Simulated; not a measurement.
The calculation used DFT PBE, scalar-relativistic, plane waves, PAW. Settings: cutoff 420 eV, Γ-centred meshes spaced at most about 0.3 Å⁻¹, and about 0.25 Å⁻¹ or finer for metals (2π included), Gaussian smearing. No spin polarisation in the final relaxations.

Temperature and zero-point effects are left out.

Two forms of Hf3Si2 were relaxed alike.

A.

```
Hf Si
1.0
     3.90705    0.00000    0.00000
     0.00000    3.90705    0.00000
     0.00000    0.00000    7.19586
Hf Si
3 2
Cartesian
  0.0000 0.0000 3.1277
  1.9535 0.0000 0.6329
  0.0000 1.9535 0.6329
  1.9535 0.0000 5.1120
  0.0000 1.9535 5.1120
```

B.

```
Hf Si
1.0
     5.52506    0.00000    0.00000
    -2.76253    4.78484    0.00000
     0.00000    0.00000    4.73143
Hf Si
3 2
Direct
  0.50000 0.00000 0.00000
  0.00000 0.50000 0.00000
  0.50000 0.50000 0.00000
  0.00000 0.00000 0.75167
  0.00000 0.00000 0.24833
```

Task: Which would you expect to be lower, and how large is the difference?

Result: A is lower, by 151 meV/atom. A has space group P4mm (No. 99), 22.0 Å³/atom and no gap on its mesh; B has space group P6/mmm (No. 191), 25.0 Å³/atom and no gap. Counting Si atoms around Hf (those within 1.25 times the shortest such distance or 1.15 times the sum of covalent radii; a slash parts the counts of unlike sites), A has Hf 1/4 and B has Hf 4. B holds Si–Si chains (shortest 2.35 Å); in A the shortest Si–Si distance is 2.76 Å, near bonding range too. The denser one is the lower, and pressure would at first widen the difference. Even the lower one lies +0.53 eV/atom against the reference forms of the elements (uncorrected), so neither is stable at this level. In A, Hf on a site of symmetry 4mm has 4 Si at 2.78 Å and 4 Hf at 3.17 Å; around Hf on a site of symmetry 2mm lie 1 Si at 2.72 Å, 4 Hf at 2.76 Å and 2 Hf at 3.17 Å; Si is surrounded by 3 Hf at 2.72–2.78 Å and 4 Si at 2.76 Å. In B, Hf has 4 Hf at 2.76 Å and 4 Si at 3.00 Å; Si has 2 Si at 2.35–2.38 Å and 6 Hf at 3.00 Å. Both come from invented guesses. A third cell relaxed alike, in P4/mbm (a Materials Project cell), lies 1.33 eV/atom below the lower of the two.

Spin–orbit coupling, which can matter for Hf, is left out. Cells relaxed within their symmetry can be saddle points.

Time and hardware: 3 of the runs behind this (PBE cell relaxation; inputs of 5 to 10 atoms) took 2.2 to 5.3 min of wall time each, on one thread of Intel Xeon Platinum 8488C (Sapphire Rapids). Launch command: `dft run input.yaml --threads 1 --pin off --max-ram 2560MiB --backend cpu --events-out ev --progress --plain --runs-dir out`. The hosts were shared, so the times are rough. The program was a development build.
